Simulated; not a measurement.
## Electric field gradients in PH3O4

The cell is a structure deposited in the COD whose atoms were relaxed with PBE, the cell held.

```
CELL_PARAMETERS angstrom
5.75720 0.00000 0.00000
0.00000 4.83100 0.00000
-1.06387 0.00000 11.52500
ATOMIC_POSITIONS crystal
H 0.48290 0.63515 0.17718
H 0.51710 0.13515 0.32282
H 0.51710 0.36485 0.82282
H 0.48290 0.86485 0.67718
H 0.86493 0.49122 0.17162
H 0.13507 0.99122 0.32838
H 0.13507 0.50878 0.82838
H 0.86493 0.00878 0.67162
H 0.27812 0.93019 0.05315
H 0.72188 0.43019 0.44685
H 0.72188 0.06981 0.94685
H 0.27812 0.56981 0.55315
P 0.20934 0.31303 0.14204
P 0.79066 0.81303 0.35796
P 0.79066 0.68697 0.85796
P 0.20934 0.18697 0.64204
O 0.28281 0.18542 0.25976
O 0.71719 0.68542 0.24024
O 0.71719 0.81458 0.74024
O 0.28281 0.31458 0.75976
O 0.32561 0.60417 0.12811
O 0.67439 0.10417 0.37189
O 0.67439 0.39583 0.87189
O 0.32561 0.89583 0.62811
O 0.94059 0.35295 0.11956
O 0.05941 0.85295 0.38044
O 0.05941 0.64705 0.88044
O 0.94059 0.14705 0.61956
O 0.28061 0.13223 0.03810
O 0.71939 0.63223 0.46190
O 0.71939 0.86777 0.96190
O 0.28061 0.36777 0.53810
```

Atom numbers follow the list; atoms alike are taken as one site, whose name carries the number of the first.

All values are calculated (DFT, PBE, plane waves and PAW, scalar-relativistic, 420 eV cutoff, Γ-centred 4×4×2 k-points, Fermi–Dirac smearing 0.02 eV), not measured.

C_Q = eQV_zz/h, which is 24.18 MHz for Q = 1 b and V_zz = 10²¹ V/m²; η = (V_xx − V_yy)/V_zz. Directions are in the Cartesian axes of the cell vectors above, for the atom listed; none is given where the gradient is under 0.02 or η is above 0.95.

```
site  first atom                                       first shell  V_zz (10²¹ V/m²)     η  direction of V_zz (x, y, z)
  H1           1                 1 O at 1.03 Å; also 1 O at 1.49 Å              2.00  0.14               0.83 0.14 0.54
  H5           5                 1 O at 1.02 Å; also 1 O at 1.54 Å              2.28  0.14              -0.48 0.65 0.59
  H9           9                 1 O at 0.99 Å; also 1 O at 1.81 Å              3.29  0.09              0.03 0.99 -0.15
   P          13                                4 O at 1.52–1.57 Å             -1.50  0.71              0.51 -0.47 0.72
 O17          17            1 P at 1.52 Å; also 2 H at 1.49–1.54 Å              9.09  0.44              0.21 -0.43 0.88
 O21          21  1 H at 1.03 Å, 1 P at 1.57 Å; also 1 H at 1.81 Å             11.22  0.88               0.69 0.69 0.20
 O25          25          1 H at 1.02 Å, 1 P at 1.56 Å, angle 117°             11.58  0.74             0.89 -0.42 -0.20
 O29          29          1 H at 0.99 Å, 1 P at 1.57 Å, angle 114°             12.62  0.79              -0.17 0.93 0.34
```

At H1, H5 and H9 V_zz points along its bond to O (within 2°) in each case. At O17 V_zz points along its bond to P (within 2°). At O25 V_zz runs parallel to the line that joins its two neighbours (within 4°).

The relaxation (8 steps) took 2.8 min of wall time (2.8 min of CPU time) and 0.8 GiB at its peak, on 1 thread of Arm Neoverse V2 (aarch64; 8 cores open to the job, memory cap 3.0 GiB, no GPU), a shared host with a load of 0.3 a core.
